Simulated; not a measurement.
System: ErB₂Ir₃, a cell derived from the structure in space group 12 by a strain and random displacements, 12 atoms in the cell.

Method: PBE, all-electron LAPW, point nucleus.

k-mesh 2×3×3 Γ-centred; Fermi–Dirac smearing of 0.15 eV; no spin polarisation; no spin–orbit coupling.

```yaml
crystal:
  lattice:
    - [0.17227, -0.02961, -6.23968]
    - [5.39834, 0.10963, -0.03720]
    - [2.60412, -4.62582, -0.04299]
  atoms:
    - { symbol: B, position: [0.58012, 0.56226, 0.17041] }
    - { symbol: B, position: [0.58026, 0.90005, 0.49097] }
    - { symbol: Ir, position: [0.84351, 0.73538, 0.31879] }
    - { symbol: Ir, position: [0.84354, 0.21458, 0.33884] }
    - { symbol: Ir, position: [0.84337, 0.73176, 0.84032] }
    - { symbol: Er, position: [0.58992, 0.25013, 0.80672] }
    - { symbol: B, position: [0.07422, 0.55566, 0.17844] }
    - { symbol: B, position: [0.08241, 0.88862, 0.47949] }
    - { symbol: Ir, position: [0.33251, 0.73512, 0.34347] }
    - { symbol: Ir, position: [0.33315, 0.21618, 0.34703] }
    - { symbol: Ir, position: [0.33207, 0.72594, 0.84323] }
    - { symbol: Er, position: [0.07405, 0.24312, 0.83796] }
```
Lattice in Å, positions in fractions of it.

Forces on the other atoms:

```tsv
atom	Fx (eV/Å)	Fy (eV/Å)	Fz (eV/Å)
B1	-0.493	0.265	-0.219
Ir4	1.255	0.336	0.809
Ir5	-0.800	1.344	0.693
Er6	-0.014	-0.589	0.462
B7	-0.765	0.421	-1.673
B8	0.942	-1.014	0.311
Ir9	-1.797	0.867	-0.760
Ir10	1.741	0.665	0.193
Ir11	0.146	-0.686	0.027
Er12	-0.415	0.239	-0.921
```

Question: What forces (eV/Å) act on B2 and Ir3, and what is the pressure?

Answer: B2: (-0.110, -0.469, -0.511); Ir3: (0.310, -1.379, 1.590). The pressure is 11.42 GPa.

The k-mesh is coarse, so these values belong to this mesh and can lie far from the converged ones. The open f shell is treated without spin here, so this is a model state and not the ground state.
